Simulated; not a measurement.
# MgZnO2: the band gap up the ladder of functionals

One table from this session's results is given with a row withheld; the runs are named, their logs left out.

The runs shown are made with an electronic-structure code. PAW datasets, plane waves. Calculated at 0 K for a non-magnetic cell.

## The structure to begin with

The cell was relaxed beforehand with r2SCAN.

The symmetry is R-3m (No. 166, trigonal); a = 3.001 Å, c = 14.625 Å in the conventional setting, 9.50 Å³ an atom. Near Mg stand 6 O at 2.10 Å; near Zn stand 6 O at 2.14 Å; near O stand 3 Mg at 2.10 Å and 3 Zn at 2.14 Å.

Structure file:

Space group R-3m:H (No. 166). a = 3.001 Å, b = 3.001 Å, c = 14.625 Å, α = 90.00°, β = 90.00°, γ = 120.00°
```
atom  site  symmetry       x       y       z
  Mg    3a       -3m  0.0000  0.0000  0.0000
  Zn    3b       -3m  0.3333  0.6667  0.1667
   O    6c        3m  0.0000  0.0000  0.2523
```

The first run:

input.yaml

```yaml
crystal:
  lattice:
    - [1.5003449872, 0.8662245822, 4.8749660069]
    - [-1.5003449872, 0.8662245822, 4.8749660069]
    - [0.0, -1.7324491645, 4.8749660068]
  atoms:
    - { symbol: Mg, position: [0.0, 0.0, 0.0] }
    - { symbol: Zn, position: [0.5, 0.5, 0.5] }
    - { symbol: O, position: [0.2522541, 0.2522541, 0.2522541] }
    - { symbol: O, position: [0.7477459, 0.7477459, 0.7477459] }
kpoints:
  mp_grid: { grid: [10, 10, 10] }
  band_path:
    path:
      - [[0.0, 0.0, 0.0], [0.5, 0.5, 0.5], [0.812284570924, 0.187715429076, 0.5]]
      - [[0.5, -0.187715429076, 0.187715429076], [0.5, -2.345283740815e-16, -3.122725297982e-16], [0.0, 0.0, 0.0], [0.343857714538, -0.343857714538, -9.96769447669e-17]]
      - [[0.656142285462, 6.28358392298e-17, 0.343857714538], [0.5, 1.615301812857e-16, 0.5], [0.0, 0.0, 0.0]]
    npoints: 10
hamiltonian:
  xc: pbe
scf:
  occupations: { method: fermi_dirac, width: 0.02 }
  n_extra_bands: 5
output:
  forces: true
  stress: true
  eigenvalues: true
  write_density: true
  write_potential: true
  elf: true
  volumetric_format: npy
```

Command:

```bash
dft run input.yaml --threads 2 --pin off --max-ram 2211MiB --backend cpu --events-out ev --progress --plain --runs-dir out
```

Steps of the session up to this table: PBE bands along the symmetry lines; Single point with r2SCAN; Single point with HSE06; PBE0; Single point with LDA; Single point with DDH-PBE0; Hartree-Fock; r2SCAN0 at the same geometry.

One of the session's tables, all rows but one given; the rest of the session is left out.

| level | gap (eV) |
| --- | --- |
| PBE | 2.68 |
| r2SCAN | 3.38 |
| HSE06 | ? |
| PBE0 | 5.19 |
| LDA | 2.63 |
| DDH-PBE0 | 5.17 |
| Hartree-Fock | 13.76 |
| r2SCAN0 | 5.71 |

Estimate the missing values for HSE06.

The run gave: gap (eV): 4.47. In the column «gap (eV)» it lies between r2SCAN (3.38) and DDH-PBE0 (5.17).

Meshes: PBE 10×10×10, r2SCAN 10×10×10, HSE06 6×6×6, PBE0 6×6×6, LDA 10×10×10, DDH-PBE0 6×6×6, Hartree-Fock 6×6×6, r2SCAN0 6×6×6

PBE reaches 60 % of the HSE06 value, and r2SCAN 76 %. PBE0 lies 0.72 eV above HSE06, which differs from it by screening the long-range exchange.

Caveats from the session: Warnings in the runs' records: stress exchange threshold loose, stress scf threshold loose.

Cost: 8 timed runs behind this (inputs of 4 atoms) took 2.7 to 95 s of wall time each (median 71 s), on 2 threads of Arm Neoverse V2. For example: LDA single point, 2.7 s; PBE band structure, 3.4 s; r2SCAN single point, 6 s; PBE0 single point, 70 s; HSE06 single point, 72 s; r2SCAN0 single point, 95 s. The times give a sense of scale, and aren't a controlled comparison. The hosts were shared, and the program was a development build.
